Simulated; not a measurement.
# MnO: the effect of functional

Crystal: MnO.

```
CELL_PARAMETERS angstrom
0.00000 2.23864 2.23864
2.23864 0.00000 2.23864
2.23864 2.23864 0.00000
ATOMIC_POSITIONS crystal
Mn 0.00000 0.00000 0.00000
O 0.50000 0.50000 0.50000
```

The cell is a database's computed one.

The cell isn't the ideal one: volume scaled by 1.02.

Alike in all runs:

* Program: an electronic-structure code
* Task: single point
* Potentials or basis: all-electron LAPW, scalar-relativistic
* Basis error allowed: 0.001 eV/atom
* k mesh: 10 × 10 × 10
* Occupations: fermi-dirac, width 0.05 eV
* Spin: collinear spin, ferromagnetic start
* Starting moments: [4.0, 0.0] μB

```csv
functional,cutoff,pressure (GPa),moment (μB)
LDA,319 eV (chosen from the basis error),-17.7,4.67
PBEsol,319 eV (chosen from the basis error),-9.2,4.80
r2SCAN,320 eV (chosen from the basis error),?,?
```

Question: What does the run with functional r2SCAN give?

Answer: Pressure -3.1 GPa; moment 5.00 μB.

Caveats: a cell with one magnetic atom can't hold antiferromagnetic order, which such compounds often take.

Wall time of the runs with 2 atoms in the input: PBEsol single point, 7.8 s; LDA single point, 8.1 s; r2SCAN single point, 16 s. They ran on 2 threads of Intel Xeon at 2.6 GHz (Ice Lake). Each time covers all that its run computed. The hosts were shared, and the program was a development build.
